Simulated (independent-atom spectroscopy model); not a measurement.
## Simulated characterisation of Cs₂TeCl₆

Density 3.529 g/cm³ (from a cell in the Crystallography Open Database); formula mass 606 g/mol; mass fractions Cs 43.9 %, Te 21.0 %, Cl 35.1 %.

**Neutron scattering length density.** Computed from tabulated neutron scattering lengths and cross sections; absorption goes as the wavelength, and magnetic scattering is left out.

Wavelength 1.798 Å.

* Scattering length density: 2.59 × 10⁻⁶ Å⁻²
* Critical q: 0.0114 Å⁻¹
* Absorption coefficient: 0.925 cm⁻¹
* Incoherent coefficient: 0.113 cm⁻¹
* N × coherent cross section (no crystal structure): 0.283 cm⁻¹
* 1/e length, absorption and incoherent: 9.64 mm
* X-ray scattering length density at Cu Kα (rₑNΣf₁, Henke): 26.2 × 10⁻⁶ Å⁻²

**Ion backscattering.** Calculated for a thin film: kinematic factor at the mean atomic weight, Rutherford cross section in the laboratory frame with L'Ecuyer screening, area = atoms × cross section. Energy loss, isotope splitting and nuclear resonances are left out, resolution is ideal, and atoms about as light as the ion give no peak.

Conditions: 2 MeV ⁴He ions, scattering angle 170°.

```csv
energy (keV),assignment,relative intensity,kinematic factor,cross section (b/sr)
1275,Cl,28.2,0.6375,0.370
1766,Te,44.7,0.8829,3.52
1775,Cs,100.0,0.8873,3.93
```
